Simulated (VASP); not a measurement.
Crystal: VSe.

```
V Se
1.0
     3.58200    0.00000    0.00000
    -1.79100    3.10210    0.00000
     0.00000    0.00000    5.99200
V Se
2 2
Direct
  0.00000 0.00000 0.00000
  0.00000 0.00000 0.50000
  0.33333 0.66667 0.25000
  0.66667 0.33333 0.75000
```

Base run:

- Program: VASP 6.6.1
- Functional: PBEsol
- Potentials or basis: VASP PAW PBE potentials, release 64 (V_sv, Se)
- Cutoff: 520 eV
- k mesh: 7 × 7 × 4
- Occupations: gaussian, width 0.05 eV
- Spin: collinear spin, antiferromagnetic start
- Starting moments: [2.0, -2.0, 0.0, 0.0] μB
- Hubbard terms: V d U = 3 eV

Its results: band gap on the k mesh 1.20 eV, indirect (least direct gap 1.35 eV); pressure 14.7 GPa; net moment 0.00 μB per cell; site moments V +2.53, -2.53; Se +0.00 μB.

Question: The run is repeated on the same cell with these changes: spin from collinear spin, antiferromagnetic start to collinear spin, ferromagnetic start; moments at the start from [2.0, -2.0, 0.0, 0.0] to [2.0, 2.0, 0.0, 0.0]. What comes out?

Answer: Band gap on the k mesh none (metal or under the smearing width); pressure 16.8 GPa; net moment 5.94 μB per cell; site moments V +2.64; Se -0.03 μB.

Caveats: the PAW data sets were made with another functional, which shifts forces and pressure a little; an odd mesh through Γ misses points on the zone boundary, where band edges often lie (some runs).

Time and hardware: of two timed runs behind this (PBEsol+U single point; inputs of 4 atoms), the shorter took 78 s of wall time and the longer 98 s, on one MPI rank of Intel Xeon Platinum 8488C (Sapphire Rapids). Launch command: `mpirun -np 1 vasp_std > vasp.out`. The hosts were shared with other jobs.
